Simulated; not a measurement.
**Property card for Co$_{2}$NiSe$_{4}$**

Computed with DFT PBEsol, scalar-relativistic, plane waves, PAW.

Plane waves to 420 eV, a k mesh through Γ of 10×10×8 on the computed 7-atom cell and Gaussian smearing (0.10 eV); no spin polarisation.

The structure is relaxed at this level of theory with its symmetry kept. Whether it is the stable form of this composition wasn't checked.

```
CELL_PARAMETERS angstrom
5.85963 -1.77392 -0.08022
5.85963 1.77392 -0.08022
-2.93024 0.00000 5.30271
ATOMIC_POSITIONS crystal
Co 0.26062 0.26062 0.27841
Co 0.73938 0.73938 0.72159
Ni 0.00000 0.00000 0.00000
Se 0.12334 0.12334 0.46011
Se 0.87666 0.87666 0.53989
Se 0.36291 0.36291 0.02278
Se 0.63709 0.63709 0.97722
```

```json
{"Space group": "C2/m (No. 12)", "Volume per atom": "105.5 bohr³", "Formation energy from the elements' standard states (uncorrected)": "-0.341 eV/atom", "Kohn–Sham band gap": "none (metal)", "Density of states at the Fermi level": "4.21 states/eV per cell", "Löwdin character within 0.5 eV of the Fermi level": "Co 3d 43 %, Se 4p 32 %, Ni 3d 20 %", "Bulk modulus": "108 GPa", "Its pressure derivative": "5.5", "Bader charges (e)": "Co (2 in the cell) 0.36, Ni (1 in the cell) 0.32, Se (2 in the cell) -0.24, Se (2 in the cell) -0.29"}
```

Spin polarisation was left out, and a magnetic state may lie lower.

A ferromagnetic start lost its moments in a first run, so spin was left out; other magnetic orders weren't tried.

Cost: 12 of the runs behind this took 6.6 s to 2.1 min of wall time each (median 80 s), on 1 to 2 threads of AMD EPYC 9R45 (Zen 5), where recorded. Among them: PBEsol fixed-volume relaxation (7 runs), 75 to 97 s each on 2 threads; PBEsol single point, 92 s on 2 threads; PBEsol cell relaxation, 2.1 min on 2 threads. The times give a sense of scale, and aren't a controlled comparison. Some hosts were shared, and the program was a development build.
